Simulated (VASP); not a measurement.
A run of VASP 6.6.1 is set up as follows.

Contents of INCAR:

```
SYSTEM = MgSb
PREC     = Accurate       ! precision mode
ENCUT    = 520            ! plane-wave cutoff, eV
EDIFF    = 1E-6           ! SCF threshold, eV
ISMEAR   = 0              ! smearing method
SIGMA    = 0.15           ! smearing width, eV
LREAL    = .FALSE.        ! projectors in reciprocal space
LASPH    = .TRUE.         ! aspherical terms in the spheres
NELM     = 60             ! most SCF steps
ALGO     = Normal         ! electronic algorithm
ISIF     = 2              ! what is computed and relaxed
LWAVE    = .FALSE.        ! write WAVECAR
LCHARG   = .FALSE.        ! write CHGCAR
GGA      = CA             ! functional
NBANDS   = 10             ! bands
```

KPOINTS

```
Automatic mesh
0
G
  15 15 12
  0 0 0
```

Contents of POSCAR:

```
MgSb
1.0
    3.6963710873      0.0000000000      0.0000000000
   -1.8481855437      3.2011512634      0.0000000000
    0.0000000000      0.0000000000      4.3380520000
Mg Sb
1 1
Direct
    0.0000000000      0.0000000000      0.0000000000
    0.6666666667      0.3333333333      0.5000000000
```

Potentials or basis: VASP PAW LDA potentials, release 64 (Mg, Sb).

Command:

```bash
$ cat potpaw_LDA.64/Mg/POTCAR potpaw_LDA.64/Sb/POTCAR > POTCAR
$ mpirun -np 1 vasp_std > vasp.out
```

(1) What does it give for the band gap on the k mesh?

(2) What does it give for the pressure?

Answers

(1) none (metal or under the smearing width).

(2) -3.3 GPa.

The LDA single point behind this (2 atoms in its input) took 44 s of wall time on one MPI rank of Intel Xeon 6975P-C (Granite Rapids). The host was shared with other jobs, which can slow a run.
